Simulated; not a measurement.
FeSb:

```
CELL_PARAMETERS angstrom
4.06000 0.00000 0.00000
-2.03000 3.51606 0.00000
0.00000 0.00000 5.13000
ATOMIC_POSITIONS crystal
Sb 0.66667 0.33333 0.75000
Sb 0.33333 0.66667 0.25000
Fe 0.00000 0.00000 0.50000
Fe 0.00000 0.00000 0.00000
```

Base run:

```yaml
Program: an electronic-structure code
Functional: PBE
Potentials_or_basis: built-in PAW
Cutoff: "420 eV (not typed: the program's choice for these potentials)"
k_mesh: 6 × 6 × 5
Occupations: fermi-dirac, width 0.05 eV
Spin: collinear spin, ferromagnetic start
Starting_moments: "[0.0, 0.0, 3.0, 3.0] μB"
Fixed_moment: 6 μB
```

Its results: pressure 8.8 GPa; site moments Sb +0.07; Fe +2.75 μB.

Problem. The run is repeated on the same cell with these changes: fixed moment from 6 μB to 12 μB; moments at the start from [0.0, 0.0, 3.0, 3.0] to [0.0, 0.0, 6.0, 6.0]. What comes out?

Solution. Pressure 44.7 GPa; site moments Sb +0.67; Fe +3.99 μB.

Caveats: the total moment is fixed, so each spin has its own Fermi level; only a ferromagnetic start was run, and an antiferromagnetic order may lie lower in energy; the thresholds are loose for stress; the pressure on the cell as given is tens of GPa (some runs).

Time and hardware: of two timed runs behind this (PBE single point; inputs of 4 atoms), the shorter needed 7 s of wall time and the longer 7.5 s, on 2 threads of Arm Neoverse V1. The hosts were shared, so the times are rough. The program was a development build.
